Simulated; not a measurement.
# GdS: how the settings move a single-point run

How sensitive is a single-point run of GdS to its settings? A reference run comes first, then one run with altered input.

Program: an electronic-structure code. Level of theory: reference: DFT, LDA+U, all-electron LAPW, scalar-relativistic. These are calculated values, not measurements.

1 further run of the same task is left out (it didn't finish).

## Step 1: The starting structure

It takes space group Fm-3m (No. 225, cubic). Conventional cell: a = 5.591 Å, b = 5.591 Å, c = 5.591 Å, α = 90.00°, β = 90.00°, γ = 90.00°. Around Gd (site symmetry m-3m) lie 6 S at 2.80 Å. S (site symmetry m-3m) has 6 Gd at 2.80 Å as nearest neighbours.

As a file:

```
CELL_PARAMETERS angstrom
0.00000 2.79560 2.79560
2.79560 0.00000 2.79560
2.79560 2.79560 0.00000
ATOMIC_POSITIONS crystal
Gd 0.00000 0.00000 0.00000
S 0.50000 0.50000 0.50000
```

## Step 2: Reference

The input, input.yaml:

```yaml
crystal:
  lattice:
    - [0.0, 2.7955983963, 2.7955983963]
    - [2.7955983963, 0.0, 2.7955983963]
    - [2.7955983963, 2.7955983963, 0.0]
  atoms:
    - { symbol: Gd, position: [0.0, 0.0, 0.0], spin: 7.0 }
    - { symbol: S, position: [0.5, 0.5, 0.5] }
magnetization:
  spin_polarized: true
kpoints:
  mp_grid: { grid: [12, 12, 12] }
scf:
  occupations: { method: fermi_dirac, width: 0.05 }
hamiltonian:
  xc: lda
  pseudopotentials: { kind: all_electron, lapw: { basis_error: 0.001 } }
  hubbard: { sites: [{ species: Gd, l: f, u_eff: 3 }] }
output:
  forces: true
  stress: true
  eigenvalues: true
  hubbard: { sites: [{ species: Gd, l: f }] }
  populations: true
```

The run is started by

```bash
$ dft run input.yaml --threads 1 --pin off --max-ram 3072MiB --backend cpu --events-out ev --progress --plain --runs-dir out
```

## Step 3: Changing settings: occupations.width 0.01

Edit input.yaml of step 2 so:

```diff
@@ -13,3 +13,3 @@
 scf:
-  occupations: { method: fermi_dirac, width: 0.05 }
+  occupations: { method: fermi_dirac, width: 0.01 }
 hamiltonian:
@@ -22,3 +22,2 @@
   eigenvalues: true
-  hubbard: { sites: [{ species: Gd, l: f }] }
   populations: true
```

Q: Predict the outcome of this session. Wanted: for each run, ending; energy change; pressure; abs. moment; force.

The runs gave:

| run | ending | energy change | pressure (GPa) | abs. moment (μB) | force (eV/Å) | cycles | time |
| --- | --- | --- | --- | --- | --- | --- | --- |
| reference | converged | 0 | -6.0 | 7.10 | 0.00 | 9 | 49 s |
| 1: occupations.width 0.01 | converged | -0.1 meV/atom (σ→0) | -6.1 | 7.10 | 0.00 | 10 | 56 s |

Times don't compare one to one where runs were asked for different outputs or read a saved state (see the inputs); cycles may leave out searches for a lower state.

Residual by cycle in the longest SCF loop of each run; runs are numbered as in the table. The quantity is the density residual dr2, in eV.

```
cycle  reference   run 1
    1      0.571    0.57
    2      0.338   0.337
    3     0.0543  0.0548
    4     0.0188  0.0179
    5     4.8e-4  3.9e-4
    6     7.8e-5  1.2e-4
    7     7.2e-6  7.2e-6
    8     5.2e-7  1.1e-6
    9     9.3e-8  1.2e-7
   10          -  9.0e-9
```

What this shows: Changing the smearing hardly moves the energy: -0.1 meV/atom. Cost: 10 SCF cycles against 9.

Cost: of two timed runs behind this (inputs of 2 atoms), the shorter needed 49 s of wall time and the longer 56 s, on one thread of Arm Neoverse V1. The hosts were shared, so the times are rough. The program was a development build.
